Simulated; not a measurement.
**CaCd: how the free axis answers a strain**

CaCd, Pm-3m, a = 3.816 Å. The structure is a Materials Project entry; whether it is the stable form wasn't checked. The program: r2SCAN, PAW, 500 eV, Γ-centred 12×12×12 mesh on 2 atoms, Gaussian smearing 0.10 eV; no spin polarisation. Series: uniaxial strain along a, with b, c and atoms relaxed; x is the strain in per cent. y is the change of c in per cent of 3.816 Å.

```
x (%) y (%)
 -6.0   2.03
 -4.0      ?
 -2.0   0.77
  0.0   0.00
  2.0  -0.71
  4.0  -1.42
  6.0  -2.10
```

Task: Fit y = c1 x + c2 x² to the other rows, say what c1 measures, and predict the missing y.

Result: Least squares on the rows shown. y = −0.3475 x − 0.0009586 x². So −c1 = 0.347 is Poisson's ratio for this pair of axes. With a term in x³ added, the coefficient of x becomes -0.3668, 6 % more, which shows how far this figure hangs on the form. At x = -4.0 the fit asked for gives 1.37 %. The run gave 1.41 %, so the fit is 0.04 % too low, within twice the rms miss on the fitted rows (0.04 %).

Wall times with 2 atoms in the input, where recorded: r2SCAN single point, 13 s; r2SCAN cell relaxation (6 runs), 66 to 70 s each. They ran on one thread (processor not recorded). Each time covers all that its run computed. The program was a development build.
